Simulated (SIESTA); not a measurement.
The system is CaSe.

```xyz
2
Lattice="0.0000 3.3000 3.3000 3.3000 0.0000 3.3000 3.3000 3.3000 0.0000" Properties=species:S:1:pos:R:3 pbc="T T T"
Se    1.6500    1.6500    1.6500
Ca    0.0000    0.0000    0.0000
```

The cell comes from a database or a generator and needn't be the stable form of this composition.

```yaml
Program: SIESTA 5.4.2
Task: single point
Functional: PBE
Potentials_or_basis: PseudoDojo 0.4 standard (PBE files)
Basis: DZP (energy shift 0.002 Ry; d shell added on Ca)
Grid_cutoff: 800 Ry
Energy_shift: 0.002 Ry
k_mesh: 7 × 7 × 7
Occupations: fermi-dirac, width 0.05 eV
Spin: no spin polarisation
```

On this cell: pressure 0.1 GPa; largest force zero by symmetry; band gap on the k mesh 3.23 eV, indirect (least direct gap 3.32 eV).

The same run follows on a disturbed copy (atoms moved at random, drawn with an rms of 0.05 Å):

```xyz
2
Lattice="0.0000 3.3000 3.3000 3.3000 0.0000 3.3000 3.3000 3.3000 0.0000" Properties=species:S:1:pos:R:3 pbc="T T T"
Se    1.6196    1.6606    1.6490
Ca    0.0139   -0.0344    0.0004
```

Q: What changes?

A: The energy moves by +3.8 meV/atom; pressure 0.1 GPa; largest force 0.242 eV/Å; band gap on the k mesh 3.20 eV, indirect (least direct gap 3.27 eV).

Forces in eV/Å, atoms in the order of the input:
```
Se   0.170 -0.172 -0.017
Ca  -0.169  0.172  0.017
```

Stress tensor (GPa, compression positive):
```
 0.11 -0.02 -0.54
-0.02  0.11  0.54
-0.54  0.54  0.14
```

Caveats: semicore shells carry a single zeta, which can move pressures by several GPa and volumes by a few percent; an odd mesh through Γ misses points on the zone boundary, where band edges often lie; the basis of atomic orbitals isn't converged, which shifts pressures, moduli and gaps.

Of two timed runs behind this (PBE single point; inputs of 2 atoms), the shorter needed 38 s of wall time and the longer 41 s, on one thread of Intel Xeon Platinum 8488C (Sapphire Rapids). Launch command: `siesta < CaSe.fdf > CaSe.out 2>&1`. The hosts were shared, so the times are rough.
